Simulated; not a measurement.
Cd2SeS: the effect of functional

Crystal: Cd2SeS.

```
CELL_PARAMETERS angstrom
4.35421 0.00000 0.00000
-2.17710 3.77085 0.00000
0.00000 0.00000 7.10009
ATOMIC_POSITIONS crystal
Cd 0.33333 0.66667 0.00964
Cd 0.00000 0.00000 0.49023
Se 0.33333 0.66667 0.62575
S 0.00000 0.00000 0.12238
```

The cell comes from a database or a generator and needn't be the stable form of this composition.

The cell isn't the ideal one: volume scaled by 1.04.

Alike in all runs:

```yaml
Program: an electronic-structure code
Task: single point
Potentials_or_basis: all-electron LAPW, scalar-relativistic
Cutoff: 238 eV (chosen from the basis error)
Basis_error_allowed: 0.002 eV/atom
k_mesh: 7 × 7 × 4
Occupations: fermi-dirac, width 0.05 eV
Spin: no spin polarisation
```

Question: One run gave: gap on the mesh 0.48 eV; pressure -4.4 GPa; largest force 0.03 eV/Å. Which functional did it use?
A. PBEsol
B. r2SCAN
C. LDA

Answer: A.

```csv
functional,gap on the mesh (eV),pressure (GPa),largest force (eV/Å)
LDA,0.33,-6.2,0.05
PBEsol,0.48,-4.4,0.03
r2SCAN,1.06,-3.4,0.02
```

Wall-clock times with 4 atoms in the input: PBEsol single point, 29 s on 2 threads of Arm Neoverse V2; LDA single point, 36 s on 2 threads of Arm Neoverse V1; r2SCAN single point, 44 s on 2 threads of Arm Neoverse V1. This isn't a like-for-like benchmark. The hosts were shared, and the program was a development build.
